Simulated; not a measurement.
**Debugging a calculation of Co3W**

The input below was meant for crystalline Co3W, with r2SCAN, plane waves and PAW.

```yaml
crystal:
  lattice:
    - [1.8875071571, 0.0, 0.0]
    - [0.0, 1.8875071571, 0.0]
    - [0.0, 0.0, 1.8875071571]
  atoms:
    - { symbol: Co, position: [0.5, 0.5, 0.0], spin: -0.53 }
    - { symbol: Co, position: [0.5, 0.0, 0.5], spin: -0.53 }
    - { symbol: Co, position: [0.0, 0.5, 0.5], spin: -0.53 }
    - { symbol: W, position: [0.0, 0.0, 0.0], spin: 0.2 }
basis:
  ecutwfc: 500
kpoints:
  mp_grid: { grid: [12, 12, 12] }
hamiltonian:
  xc: r2scan
scf:
  occupations: { method: gaussian, width: 0.1 }
  max_iter: 84
output:
  forces: true
  stress: true
  eigenvalues: true
  populations: true
magnetization:
  spin_polarized: true
```

Command:

```bash
dft run input.yaml --threads 1 --pin off --max-ram 2560MiB --backend cpu --events-out ev --progress --plain --runs-dir out
```

Output, shortened (HF is the Harris–Foulkes energy, dr2 the density residual in eV):

```text
Pseudopotential: Co, paw, valence charge 17, recommended cutoff 500 eV (meta_gga)
Pseudopotential: W, paw, valence charge 14, recommended cutoff 500 eV (meta_gga)
Crystal: 4 atoms, lattice volume = 6.725 Å³
Basis set: ecut = 500 eV, 171 PW (Γ), exchange–correlation on 60×60×60 points (64 copies of the dense FFT grid, shifted against one another)
Bands: 41, of which v1, the nominal top of the filled ones, is band 33 counted from 1 (32 counted from 0)
Symmetry: 48 space group operations
Space group: Pm-3m (ITA 221), of the structure as read, at distance tolerance 1.9e-5 Å
k-points: 84 of 1728
PAW frozen core: Co, regenerated for the run's functional (the file was generated under x = pbe(κ = 0.804, μ = 0.2195), c = pbe(β = 0.0667))
PAW frozen core: W, regenerated for the run's functional (the file was generated under x = pbe(κ = 0.804, μ = 0.2195), c = pbe(β = 0.0667))
Initial density: superposition of atomic densities
Starting moments: Σ|m| = 1.79 μB on 4 of 4 sites
SCF iter   1: HF=-23849.384591 eV  Δρ=1.42e0 (↑1.42e0 ↓1.22e0) dr2=1.18e2  dr2_τ=1.11e1  dr2_m=1.08e0  M=-0.319 μB ∫|m|=0.319 μB
SCF iter   2: HF=-24268.547812 eV  Δρ=8.75e-1 (↑8.75e-1 ↓7.33e-1) dr2=4.20e1  dr2_τ=7.56e-1  dr2_m=5.68e-1  M=-0.190 μB ∫|m|=0.190 μB  κ⁻¹=1.0e0(r=1)
SCF iter   3: HF=-24855.902426 eV  Δρ=2.87e-1 (↑2.87e-1 ↓2.38e-1) dr2=4.43e0  dr2_τ=1.51e-1  dr2_m=6.99e-2  M=-0.062 μB ∫|m|=0.062 μB  κ⁻¹=3.7e-2(r=2)
SCF iter   4: HF=-25074.954335 eV  Δρ=1.56e-1 (↑1.52e-1 ↓1.56e-1) dr2=2.10e0  dr2_τ=1.40e-1  dr2_m=1.13e-3  M=-0.058 μB ∫|m|=0.058 μB  κ⁻¹=1.3e-2(r=3)
   ...
SCF iter  17: HF=-25121.048551 eV  Δρ=1.18e-5 (↑1.16e-5 ↓1.18e-5) dr2=4.75e-9  dr2_τ=5.20e-10  dr2_m=1.46e-9  M=-0.000 μB ∫|m|=0.000 μB  κ⁻¹=1.1e-6(r=8)
SCF iter  18: HF=-25121.048551 eV  Δρ=7.18e-6 (↑6.12e-6 ↓7.18e-6) dr2=1.70e-9  dr2_τ=3.64e-10  dr2_m=3.34e-10  M=-0.000 μB ∫|m|=0.000 μB  κ⁻¹=2.9e-7(r=8)
SCF iter  19: F=-25121.048551 eV  HF=-25121.048551 eV  Δρ=2.13e-6 (↑2.03e-6 ↓2.13e-6) dr2=1.21e-10  dr2_τ=2.08e-11  dr2_m=1.56e-12  M=-0.000 μB ∫|m|=0.000 μB
Error: refused after 19 iterations: one_centre_occupation = 3.12e0 (threshold 2.00e0); read on the Co atom at site 2 (counted from 0), in its partial waves of l = 1. The loop had accepted its state. The figure is how many electrons the atom's PAW partial-wave expansion lays in one spin orbital inside its sphere …
```

**Question.** What is wrong, and how is it cured?

**Answer.** The fault is lattice vectors converted from bohr twice. Every length is 0.529 of its true value, so the cell is crushed to 15 % of its volume. The cure is the vectors in angstrom.

The change to the input (which also takes the iteration limit of the reference run):

```diff
 crystal:
   lattice:
-    - [1.8875071571, 0.0, 0.0]
-    - [0.0, 1.8875071571, 0.0]
-    - [0.0, 0.0, 1.8875071571]
+    - [3.5668730067, 0.0, 0.0]
+    - [0.0, 3.5668730067, 0.0]
+    - [0.0, 0.0, 3.5668730067]
   atoms:
-    - { symbol: Co, position: [0.5, 0.5, 0.0], spin: -0.53 }
-    - { symbol: Co, position: [0.5, 0.0, 0.5], spin: -0.53 }
-    - { symbol: Co, position: [0.0, 0.5, 0.5], spin: -0.53 }
-    - { symbol: W, position: [0.0, 0.0, 0.0], spin: 0.2 }
+    - { symbol: Co, position: [0.5, 0.5, 0.0], spin: -0.54 }
+    - { symbol: Co, position: [0.5, 0.0, 0.5], spin: -0.54 }
+    - { symbol: Co, position: [0.0, 0.5, 0.5], spin: -0.54 }
+    - { symbol: W, position: [0.0, 0.0, 0.0], spin: 0.21 }
 scf:
-  max_iter: 84
```

Result of the mended run: no gap, site moments (μB) Co -0.48 (×3), W +0.18.

The mended run took 2.5 min on 1 thread of Intel(R) Xeon(R) Processor @ 2.50GHz (Skylake/Cascade Lake) (shared host), peak memory 0.7 GiB.